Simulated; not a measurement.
Crystal: CuCl.

```
Cu Cl
1.0
     3.91000    0.00000    0.00000
    -1.95500    3.38616    0.00000
     0.00000    0.00000    6.42000
Cu Cl
2 2
Direct
  0.66667 0.33333 0.50000
  0.33333 0.66667 0.00000
  0.66667 0.33333 0.88500
  0.33333 0.66667 0.38500
```

| Quantity | Value |
| --- | --- |
| Program | unnamed code |
| Task | single point |
| Functional | PBE |
| Potentials or basis | built-in PAW |
| Cutoff | 420 eV (not typed: the program's choice for these potentials) |
| k mesh | 8 × 8 × 4 |
| Occupations | fermi-dirac, width 0.05 eV |
| Spin | no spin polarisation |

On this cell: pressure -2.4 GPa; largest force 0.044 eV/Å; band gap on the k mesh 0.44 eV, direct.

The same run follows on a disturbed copy (atoms moved at random, drawn with an rms of 0.05 Å):

```xyz
4
Lattice="3.9100 0.0000 0.0000 -1.9550 3.3862 0.0000 0.0000 0.0000 6.4200" Properties=species:S:1:pos:R:3 pbc="T T T"
Cu    1.9433    1.1335    3.2217
Cu    0.0519    2.2718   -0.0143
Cl    1.9680    1.1776    5.7597
Cl   -0.0368    2.2570    2.4517
```

Question: What does the disturbed cell give?

Answer: The energy moves by +4.6 meV/atom; pressure -2.3 GPa; largest force 0.299 eV/Å; band gap on the k mesh 0.46 eV, direct.

Forces on the atoms (eV/Å):
```
Cu  -0.026 -0.010  0.020
Cu  -0.075  0.060  0.073
Cl   0.055 -0.086 -0.281
Cl   0.046  0.035  0.188
```

Stress tensor (GPa, compression positive):
```
-1.83 -0.06 -0.14
-0.06 -2.34  0.06
-0.14  0.06 -2.58
```

Run times: of two timed runs behind this (PBE single point; inputs of 4 atoms), the shorter needed 5.5 s of wall time and the longer 21 s, on 2 threads of Intel Xeon at 2.7 GHz. Launch command: `dft run input.yaml --threads 2 --pin off --max-ram 5120MiB --backend cpu --events-out ev --progress --plain --runs-dir out`. The hosts were shared, so the times are rough. The program was a development build.
